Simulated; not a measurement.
# PaBr4, settings compared

Launch command:

```bash
dft run input.yaml --threads 1 --pin off --max-ram 2560MiB --backend cpu --events-out ev --progress --plain --runs-dir out
```

Input:

```yaml
crystal:
  lattice:
    - [-4.41036, 4.41036, 3.977021]
    - [4.41036, -4.41036, 3.977021]
    - [4.41036, 4.41036, -3.977021]
  atoms:
    - { symbol: Br, position: [0.361, 0.804, 0.557] }
    - { symbol: Br, position: [0.804, 0.747, 0.443] }
    - { symbol: Br, position: [0.747, 0.804, 0.943] }
    - { symbol: Br, position: [0.804, 0.361, 0.057] }
    - { symbol: Br, position: [0.639, 0.196, 0.443] }
    - { symbol: Br, position: [0.196, 0.639, 0.943] }
    - { symbol: Br, position: [0.253, 0.196, 0.057] }
    - { symbol: Br, position: [0.196, 0.253, 0.557] }
    - { symbol: Pa, position: [0.125, 0.875, 0.25] }
    - { symbol: Pa, position: [0.875, 0.125, 0.75] }
  symmetry: { tolerance: 0.0003 }
kpoints:
  mp_grid: { grid: [3, 3, 3], shift: [0, 0, 0] }
magnetization:
  spin_polarized: false
scf:
  occupations: { method: methfessel_paxton, width: 0.2188 }
hamiltonian:
  pseudopotentials: { kind: paw }
  xc: r2scan
basis:
  ecutwfc: 500
output:
  forces: true
  stress: true
  eigenvalues: true
```

Origin of the cell: a database entry, scaled a little.

Output of this run (shortened):

```
band count auto-derived: 59, from the close of a first SCF at 51 (N_el = 82.0; filled up to band 41; 51 by the electrons, moments and atoms)
Pseudopotentials: kind: paw
Pseudopotential: Br, paw, valence charge 7, recommended cutoff 500 eV (meta_gga), Br.paw
Pseudopotential: Pa, paw, valence charge 13, recommended cutoff 500 eV (meta_gga), Pa.paw
Functional definition: r2SCAN
  exchange = r2scan_x(k0 = k0, k1 = k1, a1 = a1)
  correlation = r2scan_c
Crystal: 10 atoms, lattice volume = 309.433 Å³
Basis set: ecut = 500 eV, 7891 PW (Γ), exchange–correlation on 216×216×216 points (64 copies of the dense FFT grid, shifted against one another)
Bands: 51, of which v1, the nominal top of the filled ones, is band 41 counted from 1 (40 counted from 0)
Symmetry: 16 space group operations
[… 8 lines left out …]
Initial density: superposition of atomic densities (chi_scale 0.1, normalization cell, long waves kept (reshape's long-wave potential 0.02 eV rms))
Functional: x = r2scan, c = r2scan; τ floored in thin density (d = 2e-4 eV/Å³)
SCF iter   1: F=—  HF=-49680.849501 eV  Δρ=1.16e-1  dr2=1.15e2  dr2_τ=1.48e0
SCF iter   2: F=—  HF=-49675.720631 eV  S|Δr|=    0.00e0  Δρ=6.07e-2  dr2=1.60e1  dr2_τ=2.84e0
SCF iter   3: F=—  HF=-49674.308331 eV  S|Δr|=    0.00e0  Δρ=2.77e-2  dr2=3.22e0  dr2_τ=6.67e-2
SCF iter   4: F=—  HF=-49673.986504 eV  S|Δr|=    0.00e0  Δρ=1.27e-2  dr2=1.58e0  dr2_τ=4.34e-2
SCF iter   5: F=—  HF=-49673.960232 eV  S|Δr|=    0.00e0  Δρ=1.11e-2  dr2=9.09e-1  dr2_τ=1.12e-2
[… 3 lines left out …]
SCF iter   9: F=—  HF=-49673.847912 eV  S|Δr|=    0.00e0  Δρ=3.89e-4  dr2=3.53e-4  dr2_τ=2.03e-5
SCF iter  10: F=—  HF=-49673.847965 eV  S|Δr|=    0.00e0  Δρ=1.50e-4  dr2=3.29e-5  dr2_τ=4.76e-6
SCF iter  11: F=—  HF=-49673.848120 eV  S|Δr|=    0.00e0  Δρ=2.05e-5  dr2=1.28e-6  dr2_τ=4.80e-8
SCF iter  12: F=—  HF=-49673.848110 eV  S|Δr|=    0.00e0  Δρ=1.22e-5  dr2=3.15e-7  dr2_τ=3.55e-8
SCF iter  13: F=-49673.848110 eV  HF=-49673.848110 eV  S|Δr|=    0.00e0  Δρ=5.80e-6  dr2=6.48e-8  dr2_τ=2.47e-9
SCF 2 converged in 3 iterations: F = -49673.848053 eV  dr2 = 1.10e-8
SCF converged after 16 iterations (13 of them on 51 bands)
Stability not checked: this state was not tested for a lower state beside it, because cold or Methfessel-Paxton smearing, or corrected tetrahedra, fill the levels in a way that the test cannot read (fill_not_monotonic; […]
Free energy (F): -49673.848053 eV
Harris-Foulkes:  -49673.848053 eV  (|F-HF|=2.68e-9)
Internal energy: -49673.817565 eV  (E = F + TS)
E sigma→0 (E₀):  -49673.840431 eV
Entropy (-TS):   -0.030487 eV (-3.049 meV/atom)
Fermi energy:    7.076594 eV
--- Per-component energies (eV) ---
  E_band       = -335.527931
  E_kinetic    = 1569.565876
  E_local      = -3441.341117  (includes V_loc(G=0)·N_el)
  E_nonlocal   = 954.914622
  E_hartree    = 1056.288634
  E_xc         = -2442.570886
  E_vxc        = -1297.518209  (∫ρ·V_xc dr)
  E_paw        = -43142.304104  (= ΣΔE_a)
  E_vpaw       = -298.366430  (= ΣTr[D̂ρ^β])
  E_aug_tail   = 0.000001  (compensation charges beyond the density's cutoff)
  E_vtau       = 64.641259  (kinetic-family band-sum trace: ∫τ·v_τ [+ j·A + Jᵃ·Aᵃ] dr)
  E_ewald      = -4227.498932
  E_core_change = -0.871659  (= ΣΔE_core)
  E_smearing   = -0.030487  (= −TS)
  Σ components = -49673.848053   (vs F -49673.848053, Δ=0.00e0)
--- Forces (eV/Å), atoms counted from 1 ---
[… 5 lines left out …]
  atom   6  Br    -0.552012    -0.000000     0.460002
  atom   7  Br    -0.000000     0.552012     0.460002
  atom   8  Br     0.552012    -0.000000     0.460002
  atom   9  Pa     0.000000     0.000000     0.000000
  atom  10  Pa    -0.000000    -0.000000    -0.000000
  max |Σ_I F_I| component: 1.67e-16 eV/Å
--- Stress (GPa, compression-positive) ---
        2.677030       0.000000       0.000000
        0.000000       2.677030      -0.000000
        0.000000      -0.000000       3.076401
  P = ⅓ Tr σ = 2.8102 GPa (28.102 kbar)
```

The same input was run again with these changes:

1. `kpoints.mp_grid.grid` [3, 3, 3] → [4, 4, 4]; `accuracy` default → medium; `scf.initial_density.chi_scale` default → 0.0
2. `basis.ecutwfc` 500 → "250 eV"; `hamiltonian.hubbard` default → { sites: [{ species: Pa, l: f, u_eff: 5.0 }], double_counting: fll }
3. `hamiltonian.pseudopotentials` { kind: paw } → { kind: nc, accuracy: standard }
4. `magnetization` { spin_polarized: false } → default; `crystal.atoms[0].spin` default → 2.0; `scf.max_iter` default → 60; typed moments: Br1 2

| run | end | SCF iterations | P (GPa) | max force component (eV/Å) | moment (μB) | ΔE(σ→0) (meV/atom) |
| --- | --- | --- | --- | --- | --- | --- |
| base | converged | 16 | 2.81 | 0.552 | – | 0 |
| 1 | converged | 13 | 2.81 | 0.552 | – | -0.09 |
| 2 | converged | 13 | 4.60 | 0.780 | – | – |
| 3 | converged | 12 | 0.39 | 0.383 | – | – |
| 4 | input refused | 0 | – | – | – | – |

Energies are compared only where functional, datasets, charge and starting cell are the same.

Not properties of the system: run 2 (too coarse or loose: `basis.ecutwfc` = "250 eV").

Caveats of the base run: no spin-orbit coupling, though heavy elements are present; the k mesh is coarse if the cell is a metal; wide smearing.

Run 2: the cutoff lies below the datasets' advice.
Run 3: the cutoff lies below the datasets' advice; the norm-conserving files were made for PBE, not for this functional.

The base run ran for 78 s on 1 thread of Arm Neoverse N1, with other jobs on the host, peak memory 1.2 GiB, from the program's own first density.
